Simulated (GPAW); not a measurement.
# Bi (Im-3m) in GPAW: further runs

Aim: see how the results for Bi move with the level of theory and the settings. Levels: BLYP, PBE. Tasks: relaxation of cell and atoms, single point.

All numbers are computed with GPAW 26.7.0; they aren't measurements. Logs are shortened: lines on timing, memory, paths and dates and some standing lists are left out, and cuts for length are marked. The log counts tension as positive stress, the text compression.

**1. The crystal as given**

Symmetry: Im-3m, No. 229, cubic system. The conventional cell has a = 3.963 Å, b = 3.963 Å, c = 3.963 Å, α = 90.00°, β = 90.00°, γ = 90.00°. Bi (site symmetry m-3m) is surrounded by 8 Bi at 3.43 Å.

This isn't the form of Bi at room conditions, which is rhombohedral.

**2. Relaxation of cell and atoms, BLYP**

Input file run.py:

```python
from ase.filters import FrechetCellFilter
from ase.io import read, write
from ase.optimize import BFGS
from gpaw import GPAW, PW, setup_paths

setup_paths.insert(0, '.')

atoms = read('POSCAR')

calc = GPAW(mode=PW(600),
            xc='BLYP',
            kpts={'size': (9, 9, 9), 'gamma': True},
            occupations={'name': 'fermi-dirac', 'width': 0.05},
            nbands=15,
            convergence={'density': 1e-05, 'forces': 0.0001},
            eigensolver='davidson',
            maxiter=150,
            txt='gpaw.txt')
atoms.calc = calc
opt = BFGS(FrechetCellFilter(atoms), trajectory='relax.traj', logfile='-')
done = opt.run(fmax=0.02, steps=40)
calc.write('gs.gpw')
write('result.traj', atoms)
print('Converged:', done)
print('Cell:', atoms.cell.cellpar().round(4))
print('Volume:', round(atoms.get_volume(), 4))
print(atoms.get_scaled_positions().round(5))
```

Input file POSCAR:

```
Bi
1.0
   -1.9814305318      1.9814305318      1.9814305318
    1.9814305318     -1.9814305318      1.9814305318
    1.9814305318      1.9814305318     -1.9814305318
Bi
1
Direct
    0.0000000000      0.0000000000      0.0000000000
```

Potentials or basis: PAW data sets generated in the run's folder for this functional, pw.

Started as:

```
> gpaw-setup -f BLYP Bi
> OMP_NUM_THREADS=1 python run.py
```

gpaw.txt:

```text
__  _  _
 | _ |_)|_||  |
 |__||  | ||/\| - 26.7.0

Input parameters:
  mode=PW(ecut=600.0),
  convergence={'density': 1e-05, 'forces': 0.0001},
  eigensolver=Davidson(niter=2),
  kpts=MonkhorstPack(size=(9, 9, 9), gamma=True),
  maxiter=150,
  nbands=15,
  occupations=Occupations(name='fermi-dirac', width=0.05),
  xc=XC(name='BLYP')

Diagonalizing LCAO Hamiltonian
Converting LCAO to pw mode

       Bi

Atoms  # Å, Bohr magnetons
|   | symbol |        x |        y |        z |    initial magnetic moments |
|---|--------|----------|----------|----------|-----------------------------|
| 0 |     Bi | 0.000000 | 0.000000 | 0.000000 | ( 0.0000,  0.0000,  0.0000) |

Unit cell  # Å
| periodic |         x |         y |         z |  lengths |     angles |
|----------|-----------|-----------|-----------|----------|------------|
|      yes | -1.981431 |  1.981431 |  1.981431 | 3.431938 | 109.471221 |
|      yes |  1.981431 | -1.981431 |  1.981431 | 3.431938 | 109.471221 |
|      yes |  1.981431 |  1.981431 | -1.981431 | 3.431938 | 109.471221 |

Number of symmetries: 48
Symmetry operations  # r_c * U_cc + t_c -> r_c
|    | kind |            matrix            |
|----|------|------------------------------|
|  0 |  σ   |  1, 1, 1,  0, 0,-1,  0,-1, 0 |
|  1 |  C4  |  1, 1, 1,  0, 0,-1, -1, 0, 0 |
|  2 |  C2  |  1, 1, 1,  0,-1, 0,  0, 0,-1 |
|  3 |  S6  |  1, 1, 1,  0,-1, 0, -1, 0, 0 |
|  4 |  S6  |  1, 1, 1, -1, 0, 0,  0, 0,-1 |
|  5 |  C4  |  1, 1, 1, -1, 0, 0,  0,-1, 0 |
|  6 |  E   |  1, 0, 0,  0, 1, 0,  0, 0, 1 |
|  7 |  σ   |  1, 0, 0,  0, 1, 0, -1,-1,-1 |
|  8 |  σ   |  1, 0, 0,  0, 0, 1,  0, 1, 0 |
[... 141 lines left out ...]
convergence criteria:
- Maximum integral of absolute [dens]ity change: 1e-05 electrons / valence electron
- Maximum change in the atomic [forces] across last 2 cycles: 0.0001 eV/Ang OR
Maximum error relative to the maximum force is below inf
- Maximum [total energy] change in last 3 cyles: 0.0005 eV / valence electron
- Maximum integral of absolute [eigenst]ate change: 4e-08 eV^2 / valence electron
maximum number of iterations: 150

SCF iterations
|iter     | |      energy | eigst |  dens |force |
|---------|-|-------------|-------|-------|------|
|iter:   1| |   -3.735668 | -0.45 |       |      |
|iter:   2| |   -3.740364 | -2.55 | -1.93 |      |
|iter:   3| |   -3.757734 | -2.95 | -1.95 |      |
|iter:   4| |   -3.759386 | -3.71 | -2.35 |      |
|iter:   5| |   -3.759978c| -3.80 | -2.66 |      |
|iter:   6| |   -3.760004c| -5.39 | -3.58 |      |
|iter:   7| |   -3.760012c| -6.04 | -4.27 |      |
|iter:   8| |   -3.760015c| -6.30 | -4.78 |      |
|iter:   9| |   -3.760015c| -7.38 | -5.33c|      |
|iter:  10| |   -3.760015c| -7.24 | -5.53c|      |
|iter:  11| |   -3.760016c| -8.36c| -5.56c|      |
|iter:  12| |   -3.760016c|-10.78c| -6.62c|-23.59c|

Converged in 12 steps
Energy contributions relative to reference atoms: (reference = -584877.751990)

Energy contributions:
  Kinetic:          18.810023
  Coulomb:         -17.286815
  Zero:             -1.290149
  External:          0.000000
  Xc:               -3.991202
  Entropy:          -0.003745
  Spinorbit:         0.000000
  ----------------------------
  Free energy:      -3.761888
  Extrapolated:     -3.760016
[... 26 lines left out ...]
Stress tensor  # eV/Ang^3
|         x |         y |         z |
|-----------|-----------|-----------|
| -0.030299 |  0.000000 |  0.000000 |
|  0.000000 | -0.030299 | -0.000000 |
|  0.000000 | -0.000000 | -0.030299 |

Forces  # eV/Ang
|       x |       y |       z |
|---------|---------|---------|
| 0.00000 | 0.00000 | 0.00000 |  # Bi   0

Interpolating wave functions to new cell

       Bi

Atoms  # Å, Bohr magnetons
|   | symbol |         x |        y |        z |    initial magnetic moments |
|---|--------|-----------|----------|----------|-----------------------------|
| 0 |     Bi | -0.000000 | 0.000000 | 0.000000 | ( 0.0000,  0.0000,  0.0000) |

Unit cell  # Å
| periodic |         x |         y |         z |  lengths |     angles |
|----------|-----------|-----------|-----------|----------|------------|
|      yes | -2.008298 |  2.008298 |  2.008298 | 3.478474 | 109.471221 |
|      yes |  2.008298 | -2.008298 |  2.008298 | 3.478474 | 109.471221 |
|      yes |  2.008298 |  2.008298 | -2.008298 | 3.478474 | 109.471221 |

Number of symmetries: 48
Symmetry operations  # r_c * U_cc + t_c -> r_c
|    | kind |            matrix            |
|----|------|------------------------------|
|  0 |  σ   |  1, 1, 1,  0, 0,-1,  0,-1, 0 |
|  1 |  C4  |  1, 1, 1,  0, 0,-1, -1, 0, 0 |
|  2 |  C2  |  1, 1, 1,  0,-1, 0,  0, 0,-1 |
|  3 |  S6  |  1, 1, 1,  0,-1, 0, -1, 0, 0 |
|  4 |  S6  |  1, 1, 1, -1, 0, 0,  0, 0,-1 |
|  5 |  C4  |  1, 1, 1, -1, 0, 0,  0,-1, 0 |
|  6 |  E   |  1, 0, 0,  0, 1, 0,  0, 0, 1 |
|  7 |  σ   |  1, 0, 0,  0, 1, 0, -1,-1,-1 |
|  8 |  σ   |  1, 0, 0,  0, 0, 1,  0, 1, 0 |
[... 204 lines left out ...]
Stress tensor  # eV/Ang^3
|         x |         y |         z |
|-----------|-----------|-----------|
| -0.015353 | -0.000000 |  0.000000 |
| -0.000000 | -0.015353 |  0.000000 |
|  0.000000 |  0.000000 | -0.015353 |

Forces  # eV/Ang
|       x |       y |       z |
|---------|---------|---------|
| 0.00000 | 0.00000 | 0.00000 |  # Bi   0

Interpolating wave functions to new cell

       Bi

Atoms  # Å, Bohr magnetons
|   | symbol |        x |         y |         z |    initial magnetic moments |
|---|--------|----------|-----------|-----------|-----------------------------|
| 0 |     Bi | 0.000000 | -0.000000 | -0.000000 | ( 0.0000,  0.0000,  0.0000) |

Unit cell  # Å
| periodic |         x |         y |         z |  lengths |     angles |
|----------|-----------|-----------|-----------|----------|------------|
|      yes | -2.038738 |  2.038738 |  2.038738 | 3.531198 | 109.471221 |
|      yes |  2.038738 | -2.038738 |  2.038738 | 3.531198 | 109.471221 |
|      yes |  2.038738 |  2.038738 | -2.038738 | 3.531198 | 109.471221 |

Number of symmetries: 48
Symmetry operations  # r_c * U_cc + t_c -> r_c
|    | kind |            matrix            |
|----|------|------------------------------|
|  0 |  σ   |  1, 1, 1,  0, 0,-1,  0,-1, 0 |
|  1 |  C4  |  1, 1, 1,  0, 0,-1, -1, 0, 0 |
|  2 |  C2  |  1, 1, 1,  0,-1, 0,  0, 0,-1 |
|  3 |  S6  |  1, 1, 1,  0,-1, 0, -1, 0, 0 |
|  4 |  S6  |  1, 1, 1, -1, 0, 0,  0, 0,-1 |
|  5 |  C4  |  1, 1, 1, -1, 0, 0,  0,-1, 0 |
|  6 |  E   |  1, 0, 0,  0, 1, 0,  0, 0, 1 |
|  7 |  σ   |  1, 0, 0,  0, 1, 0, -1,-1,-1 |
|  8 |  σ   |  1, 0, 0,  0, 0, 1,  0, 1, 0 |
[... 204 lines left out ...]
Stress tensor  # eV/Ang^3
|         x |         y |         z |
|-----------|-----------|-----------|
| -0.001853 |  0.000000 |  0.000000 |
|  0.000000 | -0.001853 | -0.000000 |
|  0.000000 | -0.000000 | -0.001853 |

Forces  # eV/Ang
|       x |        y |        z |
|---------|----------|----------|
| 0.00000 | -0.00000 | -0.00000 |  # Bi   0

Interpolating wave functions to new cell

       Bi

Atoms  # Å, Bohr magnetons
|   | symbol |        x |         y |         z |    initial magnetic moments |
|---|--------|----------|-----------|-----------|-----------------------------|
| 0 |     Bi | 0.000000 | -0.000000 | -0.000000 | ( 0.0000,  0.0000,  0.0000) |

Unit cell  # Å
| periodic |         x |         y |         z |  lengths |     angles |
|----------|-----------|-----------|-----------|----------|------------|
|      yes | -2.043175 |  2.043175 |  2.043175 | 3.538882 | 109.471221 |
|      yes |  2.043175 | -2.043175 |  2.043175 | 3.538882 | 109.471221 |
|      yes |  2.043175 |  2.043175 | -2.043175 | 3.538882 | 109.471221 |

Number of symmetries: 48
Symmetry operations  # r_c * U_cc + t_c -> r_c
|    | kind |            matrix            |
|----|------|------------------------------|
|  0 |  σ   |  1, 1, 1,  0, 0,-1,  0,-1, 0 |
|  1 |  C4  |  1, 1, 1,  0, 0,-1, -1, 0, 0 |
|  2 |  C2  |  1, 1, 1,  0,-1, 0,  0, 0,-1 |
|  3 |  S6  |  1, 1, 1,  0,-1, 0, -1, 0, 0 |
|  4 |  S6  |  1, 1, 1, -1, 0, 0,  0, 0,-1 |
|  5 |  C4  |  1, 1, 1, -1, 0, 0,  0,-1, 0 |
|  6 |  E   |  1, 0, 0,  0, 1, 0,  0, 0, 1 |
|  7 |  σ   |  1, 0, 0,  0, 1, 0, -1,-1,-1 |
|  8 |  σ   |  1, 0, 0,  0, 0, 1,  0, 1, 0 |
[... 149 lines left out ...]
SCF iterations
|iter     | |      energy | eigst |  dens |force |
|---------|-|-------------|-------|-------|------|
|iter:   1| |   -3.802775 |       |       |      |
|iter:   2| |   -3.802607 | -4.78 | -2.55 |      |
|iter:   3| |   -3.801590c| -4.53 | -2.58 |      |
|iter:   4| |   -3.801576c| -5.61 | -3.49 |      |
|iter:   5| |   -3.801583c| -5.24 | -3.65 |      |
|iter:   6| |   -3.801583c| -6.77 | -4.58 |      |
|iter:   7| |   -3.801583c| -7.40c| -4.86 |      |
|iter:   8| |   -3.801583c| -8.51c| -5.57c|      |
|iter:   9| |   -3.801583c| -8.07c| -5.92c|-23.07c|

Converged in 9 steps
Energy contributions relative to reference atoms: (reference = -584877.751990)

Energy contributions:
  Kinetic:          14.561296
  Coulomb:         -13.782606
  Zero:             -1.301320
  External:          0.000000
  Xc:               -3.276298
  Entropy:          -0.005309
  Spinorbit:         0.000000
  ----------------------------
  Free energy:      -3.804237
  Extrapolated:     -3.801583
[... 26 lines left out ...]
Stress tensor  # eV/Ang^3
|         x |         y |         z |
|-----------|-----------|-----------|
| -0.000152 | -0.000000 |  0.000000 |
| -0.000000 | -0.000152 |  0.000000 |
|  0.000000 |  0.000000 | -0.000152 |

Forces  # eV/Ang
|       x |       y |        z |
|---------|---------|----------|
| 0.00000 | 0.00000 | -0.00000 |  # Bi   0

# Writing to gs.gpw (mode='')
```

Wall time 33 s (1 thread of Arm Neoverse V1, shared host); peak memory 0.18 GiB.

What came out:

| Item | Value |
| --- | --- |
| Free energy | -3.8042 eV |
| Relaxed volume | 34.12 Å³/atom |
| Relaxed cell | a = 3.539 Å, b = 3.539 Å, c = 3.539 Å, α = 109.47°, β = 109.47°, γ = 109.47° |
| Space group after relaxing (to 0.05 Å) | Im-3m (No. 229) |
| Energy gained by relaxing | 41.6 meV/atom |
| Ionic steps | 4 |
| Pressure after relaxing | 0.0 GPa |
| Band gap on the k mesh | none (metal or under the smearing width) |

The path:
```csv
step,energy change (eV),largest force (eV/Å),pressure (GPa),volume (Å³)
1,0.0000,0.0000,4.85,31.12
2,-0.0291,0.0000,2.46,32.40
3,-0.0414,0.0000,0.30,33.90
4,-0.0416,0.0000,0.02,34.12
```

Final structure:
```cif
data_structure
_symmetry_space_group_name_H-M 'P 1'
_symmetry_Int_Tables_number 1
_cell_length_a 3.5389
_cell_length_b 3.5389
_cell_length_c 3.5389
_cell_angle_alpha 109.471
_cell_angle_beta 109.471
_cell_angle_gamma 109.471
_cell_volume 34.12
loop_
_atom_site_label
_atom_site_type_symbol
_atom_site_fract_x
_atom_site_fract_y
_atom_site_fract_z
_atom_site_occupancy
Bi1 Bi 0.00000 0.00000 0.00000 1
```

Caveat: the real-space grid changes only in steps as the cell moves; spin-orbit coupling is left out, which moves the levels of the heavy elements.

**3. Single point, PBE**

Input file run.py:

```python
from ase.dft.bandgap import bandgap
from ase.io import read, write
from ase.units import GPa
from gpaw import GPAW, PW

atoms = read('POSCAR')

calc = GPAW(mode=PW(600),
            xc='PBE',
            kpts={'size': (9, 9, 9), 'gamma': True},
            occupations={'name': 'methfessel-paxton', 'order': 0, 'width': 0.012},
            nbands=15,
            convergence={'density': 1e-05, 'energy': 1e-05},
            maxiter=150,
            txt='gpaw.txt')
atoms.calc = calc
energy = atoms.get_potential_energy()
forces = atoms.get_forces()
stress = atoms.get_stress()
calc.write('gs.gpw')
write('result.traj', atoms)
print(f'Energy: {energy:.6f} eV')
print('Forces (eV/A):')
print(forces.round(4))
print('Stress (GPa):', (stress / GPa).round(3))
print('Fermi level:', round(calc.get_fermi_level(), 4), 'eV')
print(f'Gap: {bandgap(calc)[0]:.4f} eV, direct: {bandgap(calc, direct=True)[0]:.4f} eV')
```

POSCAR is that of step 2.

Potentials or basis: GPAW PAW data sets (gpaw-data 1.2.1), pw.

Started as:

```
> OMP_NUM_THREADS=1 python run.py
```

Run time: 8.1 s. Hardware: 1 thread of Arm Neoverse V1, shared host; peak memory 0.14 GiB.

It converged, with:

```
Free energy            : -4.5558 eV
Pressure               : 0.7 GPa
Band gap on the k mesh : none (metal or under the smearing width)
```

Levels at points of the mesh, in eV from the Fermi level:
```csv
k point,band 4,band 5,band 6,band 7,band 8,band 9,band 10,band 11
"(0.00, 0.00, 0.00)",-23.14,-23.14,-13.46,5.07,5.07,5.07,9.23,10.53
```

Caveat: spin-orbit coupling is left out, which moves the levels of the heavy elements.
